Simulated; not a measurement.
# ZrPbO3 under changes of volume

One of the cells (14.912 Å³/atom); the others are scaled copies at fixed shape and fractional positions:

```xyz
5
Lattice="4.2089 0.0000 0.0000 0.0000 4.2089 0.0000 0.0000 0.0000 4.2089" Properties=species:S:1:pos:R:3 pbc="T T T"
Pb    2.1045    2.1045    2.1045
Zr    0.0000    0.0000    0.0000
O     0.0000    2.1045    0.0000
O     0.0000    0.0000    2.1045
O     2.1045    0.0000    0.0000
```

The cell is a database's computed one.

| Item | Value |
| --- | --- |
| Program | unnamed code |
| Functional | PBEsol |
| Potentials or basis | all-electron LAPW, scalar-relativistic |
| Cutoff | 317 eV (chosen from the basis error) |
| Basis error allowed | 0.002 eV/atom |
| k mesh | 6 × 6 × 6 |
| Occupations | fermi-dirac, width 0.05 eV |
| Spin | no spin polarisation |

```tsv
volume (Å³/atom)	energy over the lowest point (meV/atom)	pressure (GPa)	gap on the mesh (eV)
14.018	0.82	2.3	2.36
14.316	0.00	-1.3	2.31
14.614	5.52	-4.5	2.25
14.912	16.72	-7.4	2.19
15.211	32.98	-10.0	2.14
15.509	53.76	-12.3	2.08
15.807	?	?	?
```

**Question.** What does the run at 15.807 Å³/atom give?

**Answer.** Energy over the lowest point 78.57 meV/atom; pressure -14.3 GPa; gap on the mesh 2.03 eV.

Worked out: A Birch-Murnaghan fit of order 3 (a polynomial in V^(-2/3)) to the other rows has its minimum at 14.20 Å³/atom with B0 = V·E''(V) = 169 GPa and B' = 4.4. It gives 78.54 meV/atom at 15.807 Å³/atom, against the run's 78.57, and -dE/dV = -14.3 GPa, against -14.3. A straight line through the other rows of the gap, of slope -2.78 eV per unit of ln V, extrapolates to 2.03 eV, against the run's 2.03.

Energies are extrapolated to zero smearing.

Caveats: spin-orbit coupling is left out, which as a rule narrows the gap of such compounds by several tenths of an eV.

A mesh can miss the band edges.

Timing: 7 timed runs behind this (PBEsol single point; inputs of 5 atoms) took 7.7 to 8 s of wall time each (median 7.8 s), on 4 threads of Intel Xeon Platinum 8259CL (Skylake/Cascade Lake). Launch command: `dft run input.yaml --threads 4 --pin off --max-ram 12288MiB --backend cpu --events-out ev --progress --plain --runs-dir out`. The hosts were shared, and the program was a development build.
